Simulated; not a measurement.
# Debugging a calculation of Al2O3

Someone meant to compute Al2O3 with PBE, plane waves and PAW and wrote this input.

```yaml
crystal:
  lattice:
    - [4.83555843, -2.75216853, 0.0]
    - [4.83555843, 2.75216853, 0.0]
    - [0.0, 0.0, 4.92453293]
  atoms:
    - { symbol: Al, position: [0.99232898, 0.67136322, 0.93177223] }
    - { symbol: Al, position: [0.32863678, 0.00767102, 0.93177223] }
    - { symbol: Al, position: [0.67136322, 0.99232898, 0.43177223] }
    - { symbol: Al, position: [0.00767102, 0.32863678, 0.43177223] }
    - { symbol: O, position: [0.78089821, 0.21910179, 0.4891512] }
    - { symbol: O, position: [0.89893713, 0.65883601, 0.58752217] }
    - { symbol: O, position: [0.34116399, 0.10106287, 0.58752217] }
    - { symbol: O, position: [0.65883601, 0.89893713, 0.08752217] }
    - { symbol: O, position: [0.10106287, 0.34116399, 0.08752217] }
    - { symbol: O, position: [0.21910179, 0.78089821, 0.9891512] }
basis:
  ecutwfc: 110
kpoints:
  mp_grid: { grid: [6, 6, 6] }
hamiltonian:
  xc: pbe
scf:
  occupations: { method: gaussian, width: 0.02 }
  max_iter: 94
output:
  forces: true
  stress: true
  eigenvalues: true
```

Command:

```bash
dft run input.yaml --threads 2 --pin off --max-ram 5120MiB --backend cpu --events-out ev --progress --plain --runs-dir out
```

Output, shortened (HF is the Harris–Foulkes energy, dr2 the density residual in eV):

```text
Warning: basis.ecutwfc = 110 eV is below the records' recommended 420 eV, and the density's cutoff is lower with it unless basis.ecutrho_ratio is high enough to keep the records' density cutoff: compare with a run at a higher cutoff
Pseudopotential: Al, paw, valence charge 3, recommended cutoff 420 eV (normal)
Pseudopotential: O, paw, valence charge 6, recommended cutoff 420 eV (normal)
Crystal: 10 atoms, lattice volume = 131.074 Å³
Basis set: ecut = 110 eV, 353 PW (Γ), exchange–correlation on 40×40×36 points (8 copies of the dense FFT grid, shifted against one another)
Bands: 34, of which v1, the nominal top of the filled ones, is band 24 counted from 1 (23 counted from 0)
Symmetry: 4 space group operations
Space group: Cmc21 (ITA 36), of the structure as read, at distance tolerance 5.1e-5 Å
k-points: 52 of 216 (time reversal used)
Initial density: superposition of atomic densities, corrected by the library's trained network
SCF iter   1: HF=-5399.077775 eV  Δρ=4.40e-1  dr2=1.56e2
SCF iter   2: HF=-5331.881406 eV  Δρ=1.85e-1  dr2=1.91e1
SCF iter   3: HF=-5322.202213 eV  Δρ=3.58e-2  dr2=5.69e-1
automatic band count: iteration 3 solves 33 bands in place of 34: the levels show a gap, and the empty bands left out lie too high to hold charge; the band table lists the bands solved (type scf.n_extra_bands for more)
SCF iter   4: HF=-5322.034247 eV  Δρ=4.57e-3  dr2=2.99e-2
automatic band count: iteration 4 solves 32 bands in place of 33: the levels show a gap, and the empty bands left out lie too high to hold charge; the band table lists the bands solved (type scf.n_extra_bands for more)
   ...
SCF iter   7: HF=-5322.019903 eV  Δρ=8.20e-5  dr2=1.01e-5
SCF iter   8: HF=-5322.019903 eV  Δρ=2.00e-5  dr2=7.91e-7
SCF iter   9: F=-5322.019903 eV  HF=-5322.019903 eV  Δρ=8.30e-6  dr2=9.34e-8
SCF 1 converged in 9 iterations: F = -5322.019903 eV  dr2 = 9.34e-8
SCF converged after 9 iterations
Free energy (F): -5322.019903 eV
E sigma→0 (E₀):  -5322.019903 eV
Fermi energy:    5.138394 eV
--- Forces (eV/Å), atoms counted from 1 ---
  atom   1  Al    -1.23550449     0.27882755    -0.49317780
  atom   2  Al     1.23550449     0.27882755    -0.49317780
  atom   3  Al    -1.23550449    -0.27882755    -0.49317780
  atom   4  Al     1.23550449    -0.27882755    -0.49317780
  atom   5  O      0.00000000     0.91816200     0.35819779
  atom   6  O      0.16712941    -0.28090318     0.31401886
  atom   7  O     -0.16712941    -0.28090318     0.31401886
  atom   8  O      0.16712941     0.28090318     0.31401886
  atom   9  O     -0.16712941     0.28090318     0.31401886
  atom  10  O      0.00000000    -0.91816200     0.35819779
--- Stress (GPa, compression-positive) ---
        3.951404       0.000000       0.000000
        0.000000      -1.782057       0.000000
        0.000000       0.000000       0.389241
  P = ⅓ Tr σ = 0.8529 GPa (8.529 kbar)
```

Problem. Which fault does the input hold?
A. A smearing that washes the moments out
B. A charge on a gapped cell under fixed occupations
C. A cutoff far under the potentials' need
D. Starting moments without spin polarisation
E. Two atoms' positions swapped

Solution. C. The plane waves can't represent the pseudo-wavefunctions. The cure is the recommended cutoff.

The change to the input (which also takes the iteration limit of the reference run):

```diff
 basis:
-  ecutwfc: 110
+  ecutwfc: 420
 scf:
-  max_iter: 94
```

Result of the mended run: a pressure of 4.62 GPa, a largest force of 0.172 eV/Å, a gap on the mesh of 4.35 eV. The faulty run's energy lay 24.71 eV per atom higher.

The mended run took 26 s on 2 threads of Intel(R) Xeon(R) Processor @ 2.50GHz (Skylake/Cascade Lake), with other jobs on the host, peak memory 0.49 GiB.

This form isn't the usual stable structure of the compound.